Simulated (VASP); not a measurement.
B2W:

```
W B
1.0
     3.02000    0.00000    0.00000
    -1.51000    2.61540    0.00000
     0.00000    0.00000    3.05000
W B
1 2
Direct
  0.00000 0.00000 0.00000
  0.66667 0.33333 0.50000
  0.33333 0.66667 0.50000
```

Program: VASP 6.6.1. Alike in all runs: no spin polarisation; cell as given; k mesh 10 × 10 × 9. Hardware: 1 thread of Intel(R) Xeon(R) Platinum 8488C (Sapphire Rapids) (shared host).

**Question.** Order these runs on this cell by their wall time, lowest first.
A. task atomic charges; level vdW-DF-cx; potentials or basis VASP PAW PBE potentials, release 64 (W_sv, B); cutoff (eV) 520; smearing fermi-dirac 0.1 eV; other keys ALGO = VeryFast; ISYM = 1
B. task optical spectrum; level PBE+D4+U; potentials or basis VASP PAW PBE potentials, release 64 (W_sv, B); U W d U = 1 eV; cutoff (eV) 700; smearing gaussian 0.01 eV; other keys PREC = Normal; ENCUT = 700; NBANDS = 11
C. task band structure; level SCAN+rVV10; potentials or basis VASP PAW PBE potentials, release 64 (W_sv, B_s); cutoff (eV) 400; smearing fermi-dirac 0.02 eV

**Answer.** B (15 s), A (31 s), C (120 s).

Caveats: spectra need much finer meshes, so this one isn't converged (some runs); independent-particle spectra lack excitons (some runs); the U is typed as a test and isn't derived for this compound (some runs).
